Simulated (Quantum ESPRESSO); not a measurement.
# AlP (F-43m) in Quantum ESPRESSO: reference runs

How does AlP come out in PBE? The cell is run as given and disturbed, and energy against volume gives the equilibrium volume and stiffness.

All numbers are computed with Quantum ESPRESSO 7.5; they aren't measurements. Logs are shortened: lines on timing, memory, paths and dates and some standing lists are left out, and cuts for length are marked.

**Experimental background.**

From a printed reference work, data compilation, for a bulk crystal of AlP at 4.2 K: band gap 2.505 eV (indirect).

The results are compared with them further down.

### 1 The crystal as given

It takes space group F-43m (No. 216, cubic). The conventional cell has a = 5.451 Å, b = 5.451 Å, c = 5.451 Å, α = 90.00°, β = 90.00°, γ = 90.00°. P (site symmetry -43m) has 4 Al at 2.36 Å as nearest neighbours. Al (site symmetry -43m) has 4 P at 2.36 Å as nearest neighbours.

### 2 Single point, PBE

Contents of pw.in:

```
&CONTROL
  calculation = 'scf'
  prefix = 'pwscf'
  outdir = './tmp'
  pseudo_dir = './pseudo'
  tprnfor = .true.
  tstress = .true.
  disk_io = 'nowf'
/
&SYSTEM
  ibrav = 0
  nat = 2
  ntyp = 2
  ecutwfc = 55
  ecutrho = 440
  nbnd = 9
  occupations = 'smearing'
  smearing = 'fd'
  degauss = 0.00367493
/
&ELECTRONS
  conv_thr = 4d-10
  electron_maxstep = 120
  mixing_beta = 0.5
/
ATOMIC_SPECIES
P     30.9738 P.pbe-n-rrkjus_psl.1.0.0.UPF
Al    26.9815 Al.pbe-n-kjpaw_psl.1.0.0.UPF
CELL_PARAMETERS angstrom
   0.0000000000    2.7255000000    2.7255000000
   2.7255000000    0.0000000000    2.7255000000
   2.7255000000    2.7255000000    0.0000000000
ATOMIC_POSITIONS crystal
P      0.7500000000    0.7500000000    0.7500000000
Al     0.0000000000    0.0000000000    0.0000000000
K_POINTS automatic
8 8 8 0 0 0
```

Potentials or basis: SSSP 1.3 efficiency PBE.

Launch:

```sh
$ OMP_NUM_THREADS=1 pw.x -in pw.in > pw.out
```

pw.out:

```text
This program is part of the open-source Quantum ESPRESSO suite
     for quantum simulation of materials; please cite
         "P. Giannozzi et al., J. Phys.:Condens. Matter 21 395502 (2009);
         "P. Giannozzi et al., J. Phys.:Condens. Matter 29 465901 (2017);
         "P. Giannozzi et al., J. Chem. Phys. 152 154105 (2020);
     in publications or presentations arising from this work. More details at

     file Al.pbe-n-kjpaw_psl.1.0.0.UPF: wavefunction(s)  3S 3P renormalized
     Message from routine setup:
     using ibrav=0 with symmetry is DISCOURAGED, use correct ibrav instead

     Subspace diagonalization in iterative solution of the eigenvalue problem:
     a serial algorithm will be used

     G-vector sticks info
     --------------------
     sticks:   dense  smooth     PW     G-vecs:    dense   smooth      PW
     Sum        1615     805    253                42615    15065    2637

     Using Slab Decomposition

     bravais-lattice index     =            0
     lattice parameter (alat)  =       7.2838  a.u.
     unit-cell volume          =     273.2531 (a.u.)^3
     number of atoms/cell      =            2
     number of atomic types    =            2
     number of electrons       =         8.00
     number of Kohn-Sham states=            9
     kinetic-energy cutoff     =      55.0000  Ry
     charge density cutoff     =     440.0000  Ry
     scf convergence threshold =      4.0E-10
     mixing beta               =       0.5000
     number of iterations used =            8  plain     mixing
     Exchange-correlation= SLA  PW   PBX  PBC
                           (   1   4   3   4   0   0   0)

     celldm(1)=   7.283834  celldm(2)=   0.000000  celldm(3)=   0.000000
     celldm(4)=   0.000000  celldm(5)=   0.000000  celldm(6)=   0.000000

     crystal axes: (cart. coord. in units of alat)
               a(1) = (   0.000000   0.707107   0.707107 )
               a(2) = (   0.707107   0.000000   0.707107 )
               a(3) = (   0.707107   0.707107   0.000000 )

     reciprocal axes: (cart. coord. in units 2 pi/alat)
               b(1) = ( -0.707107  0.707107  0.707107 )
               b(2) = (  0.707107 -0.707107  0.707107 )
               b(3) = (  0.707107  0.707107 -0.707107 )

     PseudoPot. # 1 for P  read from file:
     P.pbe-n-rrkjus_psl.1.0.0.UPF
     Pseudo is Ultrasoft + core correction, Zval =  5.0
     Generated using "atomic" code by A. Dal Corso  v.5.1
     Using radial grid of 1147 points,  6 beta functions with:
                l(1) =   0
                l(2) =   0
                l(3) =   1
                l(4) =   1
                l(5) =   2
                l(6) =   2
     Q(r) pseudized with 0 coefficients

     PseudoPot. # 2 for Al read from file:
     Al.pbe-n-kjpaw_psl.1.0.0.UPF
     Pseudo is Projector augmented-wave + core cor, Zval =  3.0
     Generated using "atomic" code by A. Dal Corso  v.5.1
     Shape of augmentation charge: PSQ
     Using radial grid of 1135 points,  6 beta functions with:
                l(1) =   0
                l(2) =   0
                l(3) =   1
                l(4) =   1
                l(5) =   2
                l(6) =   2
     Q(r) pseudized with 0 coefficients

     atomic species   valence    mass     pseudopotential
     P                 5.00    30.97380     P ( 1.00)
     Al                3.00    26.98150     Al( 1.00)

     24 Sym. Ops. (no inversion) found

   Cartesian axes

     site n.     atom                  positions (alat units)
         1        P      tau(   1) = (   1.0606602   1.0606602   1.0606602  )
         2        Al     tau(   2) = (   0.0000000   0.0000000   0.0000000  )

     number of k points=    29  Fermi-Dirac smearing, width (Ry)=  0.0037
                       cart. coord. in units 2pi/alat
        k(    1) = (   0.0000000   0.0000000   0.0000000), wk =   0.0039062
        k(    2) = (   0.0883883   0.0883883  -0.0883883), wk =   0.0312500
        k(    3) = (   0.1767767   0.1767767  -0.1767767), wk =   0.0312500
        k(    4) = (   0.2651650   0.2651650  -0.2651650), wk =   0.0312500
        k(    5) = (  -0.3535534  -0.3535534   0.3535534), wk =   0.0156250
        k(    6) = (   0.1767767   0.0000000   0.0000000), wk =   0.0234375
        k(    7) = (   0.2651650   0.0883883  -0.0883883), wk =   0.0937500
        k(    8) = (   0.3535534   0.1767767  -0.1767767), wk =   0.0937500
        k(    9) = (  -0.2651650  -0.4419417   0.4419417), wk =   0.0937500
        k(   10) = (  -0.1767767  -0.3535534   0.3535534), wk =   0.0937500
        k(   11) = (  -0.0883883  -0.2651650   0.2651650), wk =   0.0937500
        k(   12) = (   0.0000000  -0.1767767   0.1767767), wk =   0.0468750
        k(   13) = (   0.3535534   0.0000000   0.0000000), wk =   0.0234375
        k(   14) = (   0.4419417   0.0883883  -0.0883883), wk =   0.0937500
        k(   15) = (  -0.1767767  -0.5303301   0.5303301), wk =   0.0937500
        k(   16) = (  -0.0883883  -0.4419417   0.4419417), wk =   0.0937500
        k(   17) = (   0.0000000  -0.3535534   0.3535534), wk =   0.0468750
        k(   18) = (   0.5303301   0.0000000   0.0000000), wk =   0.0234375
        k(   19) = (  -0.0883883  -0.6187184   0.6187184), wk =   0.0937500
        k(   20) = (   0.0000000  -0.5303301   0.5303301), wk =   0.0468750
        k(   21) = (  -0.7071068   0.0000000   0.0000000), wk =   0.0117188
        k(   22) = (   0.3535534   0.1767767   0.0000000), wk =   0.0937500
        k(   23) = (  -0.2651650  -0.4419417   0.6187184), wk =   0.1875000
        k(   24) = (  -0.1767767  -0.3535534   0.5303301), wk =   0.0937500
        k(   25) = (  -0.1767767  -0.5303301   0.7071068), wk =   0.0937500
        k(   26) = (  -0.0883883  -0.4419417   0.6187184), wk =   0.1875000
        k(   27) = (   0.0000000  -0.3535534   0.5303301), wk =   0.0937500
        k(   28) = (  -0.7071068   0.1767767   0.0000000), wk =   0.0468750
        k(   29) = (  -0.7071068   0.3535534   0.0000000), wk =   0.0234375

     Dense  grid:    42615 G-vectors     FFT dimensions: (  50,  50,  50)

     Smooth grid:    15065 G-vectors     FFT dimensions: (  36,  36,  36)

     Initial potential from superposition of free atoms

     starting charge       7.9975, renormalised to       8.0000
     Starting wfcs are    8 randomized atomic wfcs +    1 random wfcs
     Checking if some PAW data can be deallocated...

     Self-consistent Calculation

     iteration #  1     ecut=    55.00 Ry     beta= 0.50
     Davidson diagonalization with overlap
     ethr =  1.00E-02,  avg # of iterations =  6.3

     total energy              =     -53.62625130 Ry
     estimated scf accuracy    <       0.09197823 Ry

     iteration #  2     ecut=    55.00 Ry     beta= 0.50
     Davidson diagonalization with overlap
     ethr =  1.15E-03,  avg # of iterations =  1.5

     total energy              =     -53.63893545 Ry
     estimated scf accuracy    <       0.00723072 Ry

     iteration #  3     ecut=    55.00 Ry     beta= 0.50
     Davidson diagonalization with overlap
     ethr =  9.04E-05,  avg # of iterations =  4.1

     total energy              =     -53.63926433 Ry
     estimated scf accuracy    <       0.00135300 Ry

     iteration #  4     ecut=    55.00 Ry     beta= 0.50
     Davidson diagonalization with overlap
     ethr =  1.69E-05,  avg # of iterations =  3.4

     total energy              =     -53.63933310 Ry
     estimated scf accuracy    <       0.00001536 Ry

     iteration #  5     ecut=    55.00 Ry     beta= 0.50
     Davidson diagonalization with overlap
     ethr =  1.92E-07,  avg # of iterations =  3.4

     total energy              =     -53.63933704 Ry
     estimated scf accuracy    <       0.00000457 Ry

     iteration #  6     ecut=    55.00 Ry     beta= 0.50
     Davidson diagonalization with overlap
     ethr =  5.72E-08,  avg # of iterations =  1.1

     total energy              =     -53.63933762 Ry
     estimated scf accuracy    <       0.00000010 Ry

     iteration #  7     ecut=    55.00 Ry     beta= 0.50
     Davidson diagonalization with overlap
     ethr =  1.25E-09,  avg # of iterations =  2.7

     total energy              =     -53.63933764 Ry
     estimated scf accuracy    <       0.00000009 Ry

     iteration #  8     ecut=    55.00 Ry     beta= 0.50
     Davidson diagonalization with overlap
     ethr =  1.07E-09,  avg # of iterations =  1.1

     total energy              =     -53.63933766 Ry
     estimated scf accuracy    <          9.5E-10 Ry

     iteration #  9     ecut=    55.00 Ry     beta= 0.50
     Davidson diagonalization with overlap
     ethr =  1.18E-11,  avg # of iterations =  3.7

     total energy              =     -53.63933766 Ry
     estimated scf accuracy    <          7.2E-10 Ry

     iteration # 10     ecut=    55.00 Ry     beta= 0.50
     Davidson diagonalization with overlap
     ethr =  9.05E-12,  avg # of iterations =  1.9

     End of self-consistent calculation

          k = 0.0000 0.0000 0.0000 (  1893 PWs)   bands (ev):

    -6.4747   5.0597   5.0597   5.0597   8.4051   9.6279   9.6279   9.6279
    13.8783

          k = 0.0884 0.0884-0.0884 (  1880 PWs)   bands (ev):

    -6.3013   3.8352   4.9109   4.9109   8.8016   9.9123   9.9123  10.1736
    13.3949

          k = 0.1768 0.1768-0.1768 (  1889 PWs)   bands (ev):

    -5.8129   1.8773   4.6154   4.6154   8.4085  10.2161  10.2161  12.0283
    13.3793

          k = 0.2652 0.2652-0.2652 (  1886 PWs)   bands (ev):

    -5.1558   0.2263   4.3792   4.3792   8.0302  10.0229  10.0229  13.2559
    14.7749

          k =-0.3536-0.3536 0.3536 (  1892 PWs)   bands (ev):

    -4.7826  -0.4907   4.2936   4.2936   7.8942   9.8787   9.8787  13.3546
    16.9509

          k = 0.1768 0.0000 0.0000 (  1884 PWs)   bands (ev):

    -6.2431   3.9503   4.5851   4.5851   9.0147   9.4960  10.4182  10.4182
    12.4918

          k = 0.2652 0.0884-0.0884 (  1894 PWs)   bands (ev):

    -5.8573   2.4395   4.2153   4.2864   8.7987   9.8691  10.8458  11.0100
    12.9339

          k = 0.3536 0.1768-0.1768 (  1887 PWs)   bands (ev):

    -5.2401   0.7695   3.8423   4.0057   8.5799   9.9659  10.9049  11.5217
    14.6496

          k =-0.2652-0.4419 0.4419 (  1880 PWs)   bands (ev):

    -4.7147  -0.2781   3.4705   4.0235   8.4861   9.7641  10.5343  13.1772
    15.1035

          k =-0.1768-0.3536 0.3536 (  1881 PWs)   bands (ev):

    -4.8461  -0.0357   3.3194   4.2534   8.6539   9.8682  10.3690  13.3211
    14.3206

          k =-0.0884-0.2652 0.2652 (  1888 PWs)   bands (ev):

    -5.4630   1.2917   3.4677   4.6113   9.0229  10.1946  10.3757  11.8697
    12.6711

          k = 0.0000-0.1768 0.1768 (  1895 PWs)   bands (ev):

    -6.0214   2.8709   4.0459   4.9151   9.3385   9.7922  10.0621  11.1144
    12.4876

          k = 0.3536 0.0000 0.0000 (  1876 PWs)   bands (ev):

    -5.5852   2.1679   3.7647   3.7647   7.9271   9.1519  12.1584  12.1584
    13.0890

          k = 0.4419 0.0884-0.0884 (  1894 PWs)   bands (ev):

    -5.0624   1.0796   3.1580   3.5007   7.8190   9.0533  12.1461  12.5716
    15.1853

          k =-0.1768-0.5303 0.5303 (  1881 PWs)   bands (ev):

    -4.5175   0.1447   2.3857   3.5042   7.8538  10.3784  11.9823  12.1919
    15.9255

          k =-0.0884-0.4419 0.4419 (  1876 PWs)   bands (ev):

    -4.4315   0.0404   1.9516   3.7707   8.1883  11.2327  11.7827  12.7461
    14.2505

          k = 0.0000-0.3536 0.3536 (  1883 PWs)   bands (ev):

    -4.9053   0.7063   2.2177   4.2149   8.8397  11.1731  11.2762  11.6957
    12.6869

          k = 0.5303 0.0000 0.0000 (  1872 PWs)   bands (ev):

    -4.6709   0.5377   3.1605   3.1605   7.0111   7.9257  14.2549  14.2549
    15.5816

          k =-0.0884-0.6187 0.6187 (  1875 PWs)   bands (ev):

    -4.2537   0.0062   2.4595   3.0950   7.1063   8.3485  14.3616  14.3993
    16.4232

          k = 0.0000-0.5303 0.5303 (  1878 PWs)   bands (ev):

    -4.1451   0.0222   1.6204   3.3188   7.4922  10.1835  13.5414  13.8227
    14.4649

          k =-0.7071 0.0000 0.0000 (  1868 PWs)   bands (ev):

    -4.1142  -0.2647   2.9465   2.9465   6.6300   7.5283  16.1721  16.1721
    17.1784

          k = 0.3536 0.1768 0.0000 (  1895 PWs)   bands (ev):

    -5.3994   1.5554   3.1548   4.1424   8.9223   9.9118  10.5132  11.8888
    13.4256

          k =-0.2652-0.4419 0.6187 (  1884 PWs)   bands (ev):

    -4.7973   0.4366   2.5881   3.7568   9.0211   9.8697  11.1141  12.1836
    14.5586

          k =-0.1768-0.3536 0.5303 (  1868 PWs)   bands (ev):

    -4.4670  -0.1280   2.4540   3.5681   9.0170   9.6042  11.9653  12.7798
    14.0811

          k =-0.1768-0.5303 0.7071 (  1876 PWs)   bands (ev):

    -4.5653   0.4449   2.5438   3.0597   8.0601   8.9774  11.9478  14.1985
    15.2797

          k =-0.0884-0.4419 0.6187 (  1872 PWs)   bands (ev):

    -4.2051   0.0949   1.8574   2.8910   8.4534  10.3213  11.5809  13.4602
    14.6526

          k = 0.0000-0.3536 0.5303 (  1883 PWs)   bands (ev):

    -4.3304   0.2307   1.7029   3.2181   8.9168  10.7028  11.3169  13.0322
    14.1804

          k =-0.7071 0.1768 0.0000 (  1872 PWs)   bands (ev):

    -4.0894  -0.0977   2.3959   2.5436   7.7128   8.6538  13.7362  14.1038
    16.3245

          k =-0.7071 0.3536 0.0000 (  1888 PWs)   bands (ev):

    -4.0640   0.1296   1.8693   2.2303   9.3855  11.0230  11.2076  11.4581
    16.3855

     the Fermi energy is     5.8544 ev

!    total energy              =     -53.63933766 Ry
     estimated scf accuracy    <          2.9E-10 Ry
     smearing contrib. (-TS)   =      -0.00000000 Ry
     internal energy E=F+TS    =     -53.63933766 Ry

     The total energy is F=E-TS. E is the sum of the following terms:
     one-electron contribution =       3.66646458 Ry
     hartree contribution      =       1.83984572 Ry
     xc contribution           =      -6.99407814 Ry
     ewald contribution        =     -17.46871052 Ry
     one-center paw contrib.   =     -34.68285929 Ry

     convergence has been achieved in  10 iterations

     Forces acting on atoms (cartesian axes, Ry/au):

     atom    1 type  1   force =     0.00000000    0.00000000    0.00000000
     atom    2 type  2   force =     0.00000000   -0.00000000    0.00000000

     Total force =     0.000000     Total SCF correction =     0.000000

     Computing stress (Cartesian axis) and pressure

          total   stress  (Ry/bohr**3)                   (kbar)     P=       27.61
   0.00018771  -0.00000000  -0.00000000           27.61       -0.00       -0.00
  -0.00000000   0.00018771   0.00000000           -0.00       27.61        0.00
  -0.00000000   0.00000000   0.00018771           -0.00        0.00       27.61

=------------------------------------------------------------------------------=
   JOB DONE.
=------------------------------------------------------------------------------=
```

Wall time 19 s (1 thread of AMD EPYC 9R14 (Zen 4), shared host); peak memory 0.21 GiB.

Results:

| Property | Result |
| --- | --- |
| Free energy | -729.8004 eV |
| Pressure | 2.8 GPa |
| Band gap on the k mesh | 1.57 eV, indirect (least direct gap 3.35 eV) |

Levels at points of the mesh, in eV from the valence-band top:
| k point | band 1 | band 2 | band 3 | band 4 | band 5 | band 6 | band 7 | band 8 | band 9 |
| --- | --- | --- | --- | --- | --- | --- | --- | --- | --- |
| (0.00, 0.00, 0.00) | -11.53 | 0.00 | 0.00 | 0.00 | 3.35 | 4.57 | 4.57 | 4.57 | 8.82 |
| (0.00, 0.00, -0.50) | -9.84 | -5.55 | -0.77 | -0.77 | 2.83 | 4.82 | 4.82 | 8.29 | 11.89 |
| (0.00, -0.50, -0.50) | -9.17 | -5.32 | -2.11 | -2.11 | 1.57 | 2.47 | 11.11 | 11.11 | 12.12 |

### 3 Single point, PBE (atoms moved at random, drawn with an rms of 0.05 Å)

pw.in: that of step 2 with these lines changed.

```diff
@@ -33,4 +33,4 @@
 ATOMIC_POSITIONS crystal
-P      0.7500000000    0.7500000000    0.7500000000
-Al     0.0000000000    0.0000000000    0.0000000000
+P      0.7675500000    0.7486220000    0.7309210000
+Al     0.0038790000   -0.0087620000   -0.0015100000
 K_POINTS automatic
```

Potentials or basis: SSSP 1.3 efficiency PBE.

Launch:

```sh
$ OMP_NUM_THREADS=1 pw.x -in pw.in > pw.out
```

pw.out:

```text
This program is part of the open-source Quantum ESPRESSO suite
     for quantum simulation of materials; please cite
         "P. Giannozzi et al., J. Phys.:Condens. Matter 21 395502 (2009);
         "P. Giannozzi et al., J. Phys.:Condens. Matter 29 465901 (2017);
         "P. Giannozzi et al., J. Chem. Phys. 152 154105 (2020);
     in publications or presentations arising from this work. More details at

     file Al.pbe-n-kjpaw_psl.1.0.0.UPF: wavefunction(s)  3S 3P renormalized

     Subspace diagonalization in iterative solution of the eigenvalue problem:
     a serial algorithm will be used

     G-vector sticks info
     --------------------
     sticks:   dense  smooth     PW     G-vecs:    dense   smooth      PW
     Sum        1615     805    253                42615    15065    2637

     Using Slab Decomposition

     bravais-lattice index     =            0
     lattice parameter (alat)  =       7.2838  a.u.
[... 117 lines left out ...]
     iteration #  6     ecut=    55.00 Ry     beta= 0.50
     Davidson diagonalization with overlap
     ethr =  5.44E-08,  avg # of iterations =  1.1
[... 25 lines left out ...]
     iteration # 10     ecut=    55.00 Ry     beta= 0.50
     Davidson diagonalization with overlap
     ethr =  6.88E-12,  avg # of iterations =  2.0

     End of self-consistent calculation

     Number of k-points >= 100: set verbosity='high' to print the bands.

     the Fermi energy is     5.9016 ev

!    total energy              =     -53.63769271 Ry
     estimated scf accuracy    <          9.5E-11 Ry
     smearing contrib. (-TS)   =      -0.00000000 Ry
     internal energy E=F+TS    =     -53.63769271 Ry

     The total energy is F=E-TS. E is the sum of the following terms:
     one-electron contribution =       3.66401812 Ry
     hartree contribution      =       1.84103837 Ry
     xc contribution           =      -6.99452025 Ry
     ewald contribution        =     -17.46518835 Ry
     one-center paw contrib.   =     -34.68304060 Ry

     convergence has been achieved in  10 iterations

     Forces acting on atoms (cartesian axes, Ry/au):

     atom    1 type  1   force =     0.01211483    0.00635202   -0.02367661
     atom    2 type  2   force =    -0.01211483   -0.00635202    0.02367661

     Total force =     0.038670     Total SCF correction =     0.000000

     Computing stress (Cartesian axis) and pressure

          total   stress  (Ry/bohr**3)                   (kbar)     P=       29.16
   0.00020060   0.00014108  -0.00003529           29.51       20.75       -5.19
   0.00014108   0.00020318  -0.00007120           20.75       29.89      -10.47
  -0.00003529  -0.00007120   0.00019080           -5.19      -10.47       28.07

=------------------------------------------------------------------------------=
   JOB DONE.
=------------------------------------------------------------------------------=
```

It took 61 s on 1 thread of AMD EPYC 9R14 (Zen 4), shared host; peak memory 0.27 GiB.

Results:

| Property | Result |
| --- | --- |
| Free energy | -729.7780 eV |
| Pressure | 2.9 GPa |
| Largest force | 0.703 eV/Å |
| Band gap on the k mesh | 1.39 eV, indirect (least direct gap 3.18 eV) |

Forces on the atoms (eV/Å):
```
P    0.311  0.163 -0.609
Al  -0.311 -0.163  0.609
```

Levels at points of the mesh, in eV from the valence-band top:
```tsv
k point	band 2	band 3	band 4	band 5	band 6	band 7
(0.00, 0.00, 0.00)	-0.36	-0.14	0.00	3.18	4.35	4.39
(0.00, 0.00, -0.50)	-5.85	-0.95	-0.81	2.71	4.64	4.81
(0.00, -0.50, -0.50)	-5.49	-2.31	-2.23	1.40	2.31	10.94
(0.50, 0.50, 0.50)	-5.74	-1.05	-0.78	2.67	4.50	4.84
(-0.50, 0.00, 0.00)	-5.61	-1.08	-0.86	2.64	4.48	4.73
(0.00, -0.50, 0.00)	-5.65	-1.08	-0.81	2.65	4.47	4.78
(-0.50, 0.00, -0.50)	-5.49	-2.28	-2.26	1.40	2.30	10.95
(-0.50, -0.50, 0.00)	-5.48	-2.36	-2.19	1.39	2.32	10.92
```

(Part 1 of 2 ends here.)
